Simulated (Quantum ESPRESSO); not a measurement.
**TiCdO3 under changes of volume**

One of the cells (11.745 Å³/atom); the others are scaled copies at fixed shape and fractional positions:

```
Cd Ti O
1.0
     3.88698    0.00000    0.00000
     0.00000    3.88698    0.00000
     0.00000    0.00000    3.88698
Cd Ti O
1 1 3
Direct
  0.00000 0.00000 0.00000
  0.50000 0.50000 0.50000
  0.00000 0.50000 0.50000
  0.50000 0.00000 0.50000
  0.50000 0.50000 0.00000
```

The cell comes from a database or a generator and needn't be the stable form of this composition.

```yaml
Program: Quantum ESPRESSO 7.5
Functional: PBE
Potentials_or_basis: SSSP 1.3 efficiency PBE
Cutoff: 816 eV
Density_cutoff: 6531 eV
k_mesh: 7 × 7 × 7
Occupations: fermi-dirac, width 0.05 eV
Spin: no spin polarisation
```

| volume (Å³/atom) | energy over the lowest point (meV/atom) | pressure (GPa) |
| --- | --- | --- |
| 11.041 | 22.76 | 11.4 |
| 11.276 | 8.93 | 6.8 |
| 11.510 | 1.61 | 2.6 |
| 11.745 | 0.00 | -1.1 |
| 11.980 | 3.59 | -4.4 |
| 12.215 | ? | ? |
| 12.450 | 24.28 | -10.1 |

Task: What does the run at 12.215 Å³/atom give?

Result: Energy over the lowest point 11.85 meV/atom; pressure -7.4 GPa.

Worked out: A Birch-Murnaghan fit of order 3 (a polynomial in V^(-2/3)) to the other rows has its minimum at 11.70 Å³/atom with B0 = V·E''(V) = 180 GPa and B' = 4.4. It gives 11.85 meV/atom at 12.215 Å³/atom, against the run's 11.85, and -dE/dV = -7.1 GPa, against -7.4.

Energies are extrapolated to zero smearing.

Cost: 7 timed runs behind this (PBE single point; inputs of 5 atoms) needed 32 to 42 s of wall time each (median 37 s), on one thread of Intel Xeon Platinum 8488C (Sapphire Rapids). Launch command: `OMP_NUM_THREADS=1 pw.x -in pw.in > pw.out`. The hosts were shared, so the times are rough.
